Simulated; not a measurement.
All cells below were computed with r2SCAN (plane-wave PAW, no spin polarisation, atoms fixed as given).

Question: Rank them by the largest positive Bader charge, smallest first.
A.
SrAg5 (500 eV, 7×7×7 mesh on the cell that ran, as a rule the primitive one, fermi-dirac 0.145 eV)
```
Ag Sr
1.0
     5.71959    0.00000    0.00000
    -2.85980    4.95331    0.00000
     0.00000    0.00000    4.65529
Ag Sr
5 1
Direct
  0.33330 0.66670 0.00000
  0.66660 0.33330 0.00000
  0.50000 0.00000 0.50000
  0.50000 0.50000 0.50000
  0.00000 0.50000 0.50000
  0.00000 0.00000 0.00000
```
B.
ZrOs (500 eV, 10×10×10 mesh on the cell that ran, as a rule the primitive one, fermi-dirac 0.1 eV)
Space group Pm-3m (No. 221). a = 3.241 Å, b = 3.241 Å, c = 3.241 Å, α = 90.00°, β = 90.00°, γ = 90.00°
```
atom  site  symmetry       x       y       z
  Zr    1b      m-3m  0.5000  0.5000  0.5000
  Os    1a      m-3m  0.0000  0.0000  0.0000
```
C.
PaBr4 (500 eV, 6×6×6 mesh on the cell that ran, as a rule the primitive one, fermi-dirac 0.1 eV)
```cif
data_structure
_symmetry_space_group_name_H-M 'I4_1/amd:1'
_symmetry_Int_Tables_number 141
_cell_length_a 8.9077
_cell_length_b 8.9077
_cell_length_c 8.0325
_cell_angle_alpha 90.000
_cell_angle_beta 90.000
_cell_angle_gamma 90.000
_cell_volume 637.35
loop_
_atom_site_label
_atom_site_type_symbol
_atom_site_symmetry_multiplicity
_atom_site_Wyckoff_symbol
_atom_site_fract_x
_atom_site_fract_y
_atom_site_fract_z
_atom_site_occupancy
Br1 Br 16 h 0.50000 0.80700 0.42900 1
Pa1 Pa 4 a 0.50000 0.50000 0.50000 1
```

Answer: A (+1.44 e), B (+1.65 e), C (+2.33 e).

Origins: SrAg5, a database entry at a rescaled volume; ZrOs, a database entry at a rescaled volume; PaBr4, a database entry at a rescaled volume. Caveats for one or more cells: many states at the Fermi level without spin polarisation, so a magnetic state may lie lower.

Timing: 3 timed runs behind this (inputs of 2 to 10 atoms) took 11 s to 2.6 min of wall time each, on one thread (processor not recorded). The program was a development build.
